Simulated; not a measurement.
A point defect in SiC

These are results of an electronic-structure code, DFT PBE, scalar-relativistic, plane waves, PAW, not measurements. Settings: 420 eV cutoff, 2×2×2 k-mesh, shifted by half a step, Gaussian smearing of 0.01 eV, collinear spin.

Host crystal, relaxed:

```
CELL_PARAMETERS angstrom
0.00000 2.18986 2.18986
2.18986 0.00000 2.18986
2.18986 2.18986 0.00000
ATOMIC_POSITIONS crystal
Si 0.25000 0.25000 0.25000
C 0.00000 0.00000 0.00000
```

Supercell of 32 atoms, rows in host cell vectors: 1 1 -3; -3 1 1; 1 1 1. Atoms relax at the host's cell, keeping the symmetry that the supercell leaves at the site. The cell is small, so energies carry finite-size errors of tenths of an eV. The host's Kohn–Sham gap is 1.37 eV. Atoms are taken from and returned to the elements' standard states. Charged cells are corrected for image charges with the computed static dielectric tensor (mean 10.4) and aligned with the host's potential at far atoms (alignment terms reach 0.27 eV; the program doubts the alignment in some charges, where it is up to 0.27 eV). No band-filling term is added, and the Fermi level counts from the host's valence band top.

The defect is a foreign atom on a Si site at (0.250, 0.250, 0.250) of the host cell.

| charge | E_f at the valence band top (eV) | over the neutral state (eV) | moment (μB) | largest move (Å) | atoms near the site |
| --- | --- | --- | --- | --- | --- |
| +1 | 2.25 | -0.23 | 1.00 | 0.03 | 4 C at 1.91 Å |
| 0 | 2.49 | 0.00 | 2.00 | 0.05 | 4 C at 1.95 Å |
| -1 | 4.48 | 1.99 | 3.00 | 0.09 | 4 C at 1.98 Å |

Among the charges computed the stable one is +1 at the valence band top, changing to 0 at 0.23 eV. In charge -1 the extra carrier would gain by moving to a band edge of the host, so it isn't bound in the gap. In charge +1, -1 the cell has partly filled bands: a level of the defect may be part filled, the carrier may sit in the host's bands, or levels may cross between the k points, so transitions that involve it are doubtful.

(1) Which element is it? Judge by the nearest distance in charge 0 and covalent radii.
A. Cr
B. Mo
C. N
D. Ti
E. F

## Answers

(1) A. The nearest neighbour is C at 1.95 Å, and the summed covalent radii with C are 2.15 Å for Cr, 1.33 Å for F, 2.30 Å for Mo, 1.47 Å for N, 2.36 Å for Ti, so Cr fits best. Bonds can miss such sums by a tenth of an ångström or more.

Timing: 7 of the runs behind this (inputs of 2 to 32 atoms) took 1.4 s to 1.7 min of wall time each (median 17 s), on 1 to 4 threads of Arm Neoverse N1 or Arm Neoverse V1 (where recorded). Of these: PBE single point, 2.5 s on 4 threads; PBE relaxation (3 runs), 56 s to 1.7 min each on 4 threads. Launch command of the longest: `dft run input.yaml --threads 4 --pin off --max-ram 6144MiB --backend cpu --events-out ev --progress --plain --runs-dir out`. Each time covers all that its run computed. Some machines were shared, and the program was a development build.
